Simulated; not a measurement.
Phonon-limited resistivity of TePtSe, calculated with an electronic-structure code

Space group P3m1 (No. 156), 3 atoms in the cell of the first input below: a = 3.916 Å, b = 3.916 Å, c = 4.940 Å, α = 90.00°, β = 90.00°, γ = 120.00°.

The structure comes from the Materials Project database of computed cells (whether it is a measured phase wasn't checked), relaxed without spin–orbit coupling to zero pressure (pressure 0.0 GPa with this functional, without spin–orbit coupling). Functional: PBEsol.

Input:

```yaml
crystal:
  lattice:
    - [3.9159889096, 0.0, 0.0]
    - [-1.9579944548, 3.3913458767, 0.0]
    - [0.0, 0.0, 4.9399098564]
  atoms:
    - { symbol: Pt, position: [0.3333333333, 0.6666666667, 0.9904750055] }
    - { symbol: Se, position: [0.6666666667, 0.3333333333, 0.7409129782] }
    - { symbol: Te, position: [0.0, 0.0, 0.2686110163] }
basis:
  ecutwfc: 420
  ecutrho_ratio: 4
kpoints:
  mp_grid: { grid: [10, 10, 8] }
hamiltonian:
  xc: pbesol
scf:
  occupations: { method: methfessel_paxton, width: 0.2 }
output: {}
phonons:
  supercell: [2, 2, 2]
  qpath:
    path:
      - [[0.0, 0.0, 0.0], [0.5, 0.0, 0.0], [0.33333333, 0.33333333, 0.0], [0.0, 0.0, 0.0], [0.0, 0.0, 0.5], [0.5, 0.0, 0.5], [0.33333333, 0.33333333, 0.5], [0.0, 0.0, 0.5]]
      - [[0.5, 0.0, 0.5], [0.5, 0.0, 0.0]]
      - [[0.33333333, 0.33333333, 0.5], [0.33333333, 0.33333333, 0.0]]
    npoints: 6
  electrical_resistivity: { mesh: [20, 20, 16], temperatures: [50, 100, 200, 300, 500] }
  superconductivity: { mesh: [20, 20, 16], eliashberg_equations: false }
```

```bash
dft run input.yaml --threads 8 --pin off --max-ram 15360MiB --backend cpu --events-out ev --progress --plain --runs-dir out
```

Time: 5.7 min on 8 threads of Intel(R) Xeon(R) Platinum 8488C (Sapphire Rapids), on a shared host, peak memory 6.9 GiB.

λ_tr,xx from the finest mesh down: 0.321, 0.291, 0.231. The next coarser mesh moves the resistivity at 300 K by 17 % along the axis that moves most.

The run gives λ_tr,xx = 0.321 and a Drude plasma energy ħω_p,xx = 4.25 eV.

Q: Estimate the resistivity along x at 300 K from the high-temperature formula.

A: ħ/τ = 2π λ_tr k_B T = 0.0521 eV and ρ = 1/(ε0 ω_p² τ) = 21.45 μΩ cm. The Boltzmann solution gives 19.91 μΩ cm, so the estimate is 8 % high; λ_tr itself still moves by 9 % between the two finest meshes.

| T (K) | ρ_xx (μΩ cm) | ρ_zz (μΩ cm) | formula, xx | R_H, field along x (10⁻¹¹ m³/C) | R_H, field along z (10⁻¹¹ m³/C) |
| --- | --- | --- | --- | --- | --- |
| 50 | 1.34 | 1.60 | 3.57 | -95.3 | -87 |
| 100 | 5.21 | 6.31 | 7.15 | -89.1 | -84.2 |
| 200 | 12.89 | 15.72 | 14.30 | -86.3 | -81.6 |
| 300 | 19.91 | 24.45 | 21.45 | -84.1 | -79.4 |
| 500 | 33.01 | 41.20 | 35.74 | -77.9 | -72.8 |

R_H depends on the direction of the field. At 300 K the next coarser mesh moves R_H by up to 5 %.

At 50 K the solution is 0.37 times the linear formula, and at 500 K 0.92 times. The formula is meant for temperatures above the phonon energies and for bands that vary little within k_B T.

Caveats: no spin-orbit coupling, which matters for these elements; not converged in the fine mesh; small supercell, couplings not converged in it.

The resistivity rises faster than linearly at low temperature and almost linearly above 200 K, as expected when phonons freeze out on cooling and those that remain scatter mostly through small angles. The linear formula lies above the Boltzmann solution in every row, but the gap no longer closes between 300 and 500 K. What remains is therefore probably not phonon freeze-out, but variation of velocities and scattering rates over the Fermi surface and within the thermal window.

Transport across the layers is only modestly more resistive than within them. This suggests that chalcogen p states overlap across the gap between layers, making the compound a three-dimensional conductor despite its layered structure. The negative Hall coefficient points to an electron-dominated response, but not to a single electron pocket: in a semimetal, electrons and holes partly cancel, weighted by their mobilities, so its inverse shouldn't be read as a carrier density. In a real crystal, defect scattering would add a residual resistivity, which matters most at the cold end.
